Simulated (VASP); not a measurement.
A run of VASP 6.6.1 is set up as follows.

The input INCAR:

```
SYSTEM = AlGaN2
  ALGO = Fast
  EDIFF = 1E-6
  EDIFFG = -0.01
  ENCUT = 600
  GGA = PE
  IBRION = 2
  ISIF = 4
  ISMEAR = 0
  LASPH = .True.
  LCHARG = .False.
  LREAL = .False.
  LWAVE = .False.
  NELM = 100
  NSW = 50
  PREC = Accurate
  SIGMA = 0.02
```

KPOINTS

```
k-points
0
Gamma
  9 9 6
  0 0 0
```

The input POSCAR:

```
AlGaN2
1.0
    3.2338107795      0.0000000000      0.0000000000
   -1.6169053897      2.8005622861      0.0000000000
    0.0000000000      0.0000000000      5.2456572426
Al Ga N
1 1 2
Direct
    0.0000000000      0.0000000000      0.9991229757
    0.6666666667      0.3333333333      0.4973446128
    0.6666666667      0.3333333333      0.1117537359
    0.0000000000      0.0000000000      0.6281786855
```

Potentials or basis: VASP PAW PBE potentials, release 64 (Al, Ga_d, N).

The run is started by

```bash
$ cat potpaw_PBE.64/Al/POTCAR potpaw_PBE.64/Ga_d/POTCAR potpaw_PBE.64/N/POTCAR > POTCAR
$ mpirun -np 1 vasp_std > vasp.out
```

Question: Estimate the band gap on the k mesh.

Answer: 2.27 eV, direct.

Final structure:
```
Al Ga N
1.0
     3.23304    0.00000    0.00000
    -1.61652    2.79989    0.00000
     0.00000    0.00000    5.24817
Al Ga N
1 1 2
Direct
  0.00000 0.00000 0.99889
  0.66667 0.33333 0.49764
  0.66667 0.33333 0.11148
  0.00000 0.00000 0.62840
```

Timing: the PBE cell relaxation behind this (4 atoms in its input) took 45 s on one MPI rank of Intel Xeon 6975P-C (Granite Rapids). The host was shared with other jobs.
